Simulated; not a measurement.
WN2:

```
CELL_PARAMETERS angstrom
2.91641 0.00000 0.00000
-1.45821 2.52569 0.00000
0.00000 0.00000 3.90111
ATOMIC_POSITIONS crystal
W 0.66667 0.33333 0.50000
N 0.00000 0.00000 0.18175
N 0.00000 0.00000 0.81825
```

The cell comes from a database or a generator and needn't be the stable form of this composition.

Base run:

```yaml
Program: an electronic-structure code
Functional: BLYP
Potentials_or_basis: built-in PAW
Cutoff: "420 eV (not typed: the program's choice for these potentials)"
k_mesh: 10 × 10 × 7
Occupations: fermi-dirac, width 0.05 eV
Spin: no spin polarisation
```

Its results: pressure 15.0 GPa.

**Question.** The run is repeated on the same cell with these changes: functional from BLYP to revPBE. What comes out?

**Answer.** Pressure 6.9 GPa.

Caveats: the PAW data sets come from PBE, with cores solved anew for the run's functional, which leaves a small shift of forces and pressure.

Wall-clock times with 3 atoms in the input: BLYP band structure, 3.9 s; revPBE band structure, 4.1 s. They ran on 2 threads of Intel Xeon at 2.7 GHz. This isn't a like-for-like benchmark. The hosts were shared, and the program was a development build.
